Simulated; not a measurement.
Runs of the program on SnSeS. Symmetry: P3m1, No. 156, trigonal system. Conventional cell: a = 3.760 Å, b = 3.760 Å, c = 6.364 Å, α = 90.00°, β = 90.00°, γ = 120.00°. Around Sn (site symmetry 3m) lie 3 S at 2.61 Å and 3 Se at 2.69 Å. Se (site symmetry 3m) is surrounded by 3 Sn at 2.69 Å. S (site symmetry 3m) is surrounded by 3 Sn at 2.61 Å. The cell comes from a database or a generator and needn't be the stable form of this composition.

```tsv
screening (1/Å)	gap on the mesh (eV)	pressure (GPa)	largest force (eV/Å)
0.6	1.24	0.7	0.05
0.4	(b)	0.0	0.15
0.1	(a)	-0.8	0.29
0.15	1.87	-0.8	0.28
0.3	1.54	-0.3	(c)
```

Alike in all rows: task single point; level HSE06 form with a typed share of exact exchange; potentials or basis built-in PAW; no spin polarisation; cell as given; k mesh 4 × 4 × 2; cutoff (eV) 420; smearing fermi-dirac 0.05 eV; the mesh is coarse, so values aren't converged.

Task: Fill in the values left out.

Result: (a) 2.03; (b) 1.40; (c) 0.21.

Caveats: all runs use coarse meshes; spin-orbit coupling is left out, which moves the levels of the heavy elements; the PAW data sets come from PBE, with cores solved anew for the run's functional, which leaves a small shift of forces and pressure; the thresholds are loose for stress.

A k mesh can miss the band edges, and the runs leave out spin-orbit coupling on Se, Sn.

Run times: 5 timed runs behind this (inputs of 3 atoms) took 14 to 16 s of wall time each (median 15 s), on 2 threads of Intel Xeon 6975P-C (Granite Rapids). Launch command: `dft run input.yaml --threads 2 --pin off --max-ram 5632MiB --backend cpu --events-out ev --progress --plain --runs-dir out`. The hosts were shared, so the times are rough. The program was a development build.
